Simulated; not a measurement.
Cell and atoms are relaxed with the symmetry kept. Start:

```
CELL_PARAMETERS angstrom
4.77196 0.00000 0.00000
-2.38598 4.13264 0.00000
0.00000 0.00000 4.40335
ATOMIC_POSITIONS crystal
Cr 0.32581 0.00000 0.25370
Cr 0.00000 0.32581 0.25370
Cr 0.67419 0.67419 0.25370
Cr 0.00000 0.67419 0.74630
Cr 0.67419 0.00000 0.74630
Cr 0.32581 0.32581 0.74630
N 0.33333 0.66667 0.50000
N 0.66667 0.33333 0.50000
N 0.00000 0.00000 0.00000
```

Method: DFT PBE+D3(BJ), scalar-relativistic, plane waves, PAW.

Settings: cutoff 420 eV, Γ-centred mesh 12×12×8 on the computed 9-atom cell, Gaussian smearing of 0.10 eV; no spin polarisation.

Question: What does it relax to?

Answer: The volume decreases by 0.22 Å³/atom to 9.43 Å³/atom, and the energy falls by 4.7 meV/atom. Final structure:
```
CELL_PARAMETERS angstrom
4.73520 0.00000 0.00000
-2.36760 4.10081 0.00000
0.00000 0.00000 4.37006
ATOMIC_POSITIONS crystal
Cr 0.32680 0.00000 0.25222
Cr 0.00000 0.32680 0.25222
Cr 0.67320 0.67320 0.25222
Cr 0.00000 0.67320 0.74778
Cr 0.67320 0.00000 0.74778
Cr 0.32680 0.32680 0.74778
N 0.33333 0.66667 0.50000
N 0.66667 0.33333 0.50000
N 0.00000 0.00000 0.00000
```

Spin polarisation was left out, and a magnetic state may lie lower.

Cost: 1 run of about 5.9 core-minutes, on Arm Neoverse V1 (shared hosts).